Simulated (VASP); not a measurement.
# Electron localisation function in VASP: time against cutoff ENCUT (eV)

VASP 6.6.1. In each row only this setting changes. Both runs of a row used the same kind of processor and as many cores (2 or 4) on a shared host; rows can differ in both.

| Material | Functional | Atoms | Cutoff ENCUT (eV), loosest | Time (s) | Cutoff ENCUT (eV), tightest | Time (s) | Ratio |
|---|---|---|---|---|---|---|---|
| Mg (P6_3/mmc) | r2SCAN | 2 | 250 | 8.6 | 750 | 21 | 2.4 |
| AlP (F-43m) | r2SCAN | 2 | 250 | 9.9 | 750 | 23 | 2.3 |
| FeO (Fm-3m) | PBEsol | 2 | 300 | 11 | 700 | 28 | 2.7 |
| Ag (Fm-3m) | r2SCAN | 1 | 300 | 10 | 700 | 30 | 3.0 |
| AlFe (Pm-3m) | r2SCAN | 2 | 250 | 9.8 | 750 | 35 | 3.6 |
| PbSe (Fm-3m) | r2SCAN | 2 | 250 | 11 | 750 | 37 | 3.5 |
| SnO (P4/nmm) | r2SCAN | 4 | 300 | 19 | 700 | 53 | 2.8 |
| Bi (R-3m) | r2SCAN | 2 | 300 | 56 | 700 | 149 | 2.6 |

The tightest run takes 2.3 to 3.6 times as long as the loosest, 2.7 times in the median. These times include fixed costs, such as the start and steps that the setting doesn't touch.

Hardware used for the timed runs behind this: 2 MPI ranks of various Intel Xeon processors. The machines were shared with other jobs.
